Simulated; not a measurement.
**ScPt3: pressure against volume**

ScPt3, Pm-3m, a = 4.005 Å. The structure is a COD entry; whether it is the stable form wasn't checked. The program: PBE, PAW, 420 eV, Γ-centred 10×10×10 mesh on 4 atoms, Gaussian smearing 0.10 eV; no spin polarisation. Symmetry fixes shape and atoms, so the cell is only scaled; pressure is positive in compression.

```
V (Å³/atom) P (GPa)
     14.131    35.37
     14.613    23.99
     15.095        ?
     15.576     6.58
     16.058    -0.01
     16.540    -5.48
     17.021   -10.02
     17.664   -14.89
```

Question: Take V0 = 16.058 Å³/atom, count pressures from its P0 = -0.01 GPa, fit the third-order Birch–Murnaghan form to the other rows, and predict the missing pressure.

Answer: With the Eulerian strain f = ½[(V0/V)^(2/3) − 1] and y = (P − P0)/[3f(1 + 2f)^(5/2)], the form is the line y = B0 + 1.5 B0 (B0′ − 4) f. Rows (f, y): 0.04448, 214.3; 0.03244, 210.7; 0.01026, 203.5; -0.00976, 196.3; -0.01904, 193.1; -0.03079, 188.8. Means f = 0.004598, y = 201.12; Σ(Δf)² = 0.004415, ΣΔfΔy = 1.501; the slope is their ratio. y = 199.6 + 339.9 f GPa, so B0 = 199.6 GPa and B0′ = 4 + 2 × (339.9)/(3 × 199.6) = 5.14. At V = 15.095, f = 0.02105, y = 206.75 and P = 14.46 GPa. The run gave 14.49 GPa, so the fit is 0.03 GPa too low, within the rms miss on the fitted rows (0.03 GPa).

Spin–orbit coupling is left out, which can shift energies with elements as heavy as these.

Cost: 8 runs of about 1.5 core-minutes in all, on Arm Neoverse V1 (shared hosts).